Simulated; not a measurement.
**Convergence of ZrAl with the k-point mesh**

The calculation used DFT r2SCAN, scalar-relativistic, plane waves, PAW.

```yaml
crystal:
  lattice:
    - [1.68934, -5.44784, 0.00000]
    - [1.68934, 5.44784, 0.00000]
    - [0.00000, 0.00000, 4.26311]
  atoms:
    - { symbol: Zr, position: [0.15932, 0.84068, 0.75000] }
    - { symbol: Zr, position: [0.84068, 0.15932, 0.25000] }
    - { symbol: Al, position: [0.42872, 0.57128, 0.75000] }
    - { symbol: Al, position: [0.57128, 0.42872, 0.25000] }
```

| Item | Value |
| --- | --- |
| plane-wave cutoff | 500 eV |
| occupation rule | Gaussian smearing, 0.1 eV |
| spin treatment | unpolarised |

The atoms are held and the k-point mesh is swept. Energies are extrapolated to zero smearing and count from the reference run, 14×14×10. The cell isn't necessarily relaxed at this level. The meshes are Γ-centred. Pressure is positive in compression.

```
    mesh  ΔE (meV/atom) P (GPa) largest change of a force component (eV/Å) irreducible points
   1×1×1            609     2.99                                       3.200                   1
   2×2×2           -163    -1.06                                       0.644                   6
   4×4×2              ?        ?                                           ?                   ?
   4×4×4              ?        ?                                           ?                   ?
   6×6×4           7.38     0.22                                       0.049                  39
   8×8×6          -3.47     0.08                                       0.033                  84
 10×10×8           0.40     0.12                                       0.046                 155
14×14×10           0.00     0.10                                       0.000                 342
```

(1) Fill in the withheld rows.

Answers

(1) The withheld rows:

```tsv
mesh	ΔE (meV/atom)	P (GPa)	largest change of a force component (eV/Å)	irreducible points
4×4×2	56.6	0.94	0.249	14
4×4×4	-6.22	0.32	0.077	21
```

1 further run of this set didn't finish or converge.

Cost: 8 timed runs behind this (r2SCAN single point; inputs of 4 atoms) took 3 to 35 s of wall time each (median 5.2 s), on 2 threads (processor not recorded). The program was a development build.
